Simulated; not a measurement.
A plane-wave DFT run (scalar-relativistic PAW potentials unless the input names others): input and command.

```yaml
crystal:
  lattice:
    - [-3.803094228, 3.803094228, 2.1342476367]
    - [3.803094228, -3.803094228, 2.1342476367]
    - [3.803094228, 3.803094228, -2.1342476367]
  atoms:
    - { symbol: Sr, position: [0.75, 0.25, 0.5] }
    - { symbol: Sr, position: [0.0, 0.0, 0.0] }
basis:
  ecutwfc: 420
kpoints:
  mp_grid: { grid: [12, 12, 12] }
hamiltonian:
  xc: pbe
  hubbard: { sites: [{ species: Sr, l: f, u_eff: 4.0 }] }
scf:
  occupations: { method: gaussian, width: 0.1 }
  max_iter: 100
output:
  forces: true
  eigenvalues: true
  stress: true
```

```bash
dft run input.yaml --threads 1 --pin off --max-ram 1331MiB --backend cpu --events-out ev --progress --plain --runs-dir out
```

Problem. Will this input run?

Solution. The program refuses it, because of a U on a shell that isn't there (hamiltonian.hubbard: not typed → {"sites": [{"species": "Sr", "l": "f", "u_eff": 4.0}]}). Without that key it is accepted.

Abridged log:
```
Error: inconsistent input (hamiltonian.hubbard.sites[].l, hamiltonian.hubbard.sites[].shell): the file of Sr doesn't list 4f, and it can't be added: PBE doesn't bind the shell 4f of the free atom, whose level lies at +0.95 eV. Type an atom or ion with it (hamiltonian.pseudopotentials.projection_atoms), take another file or name another shell
```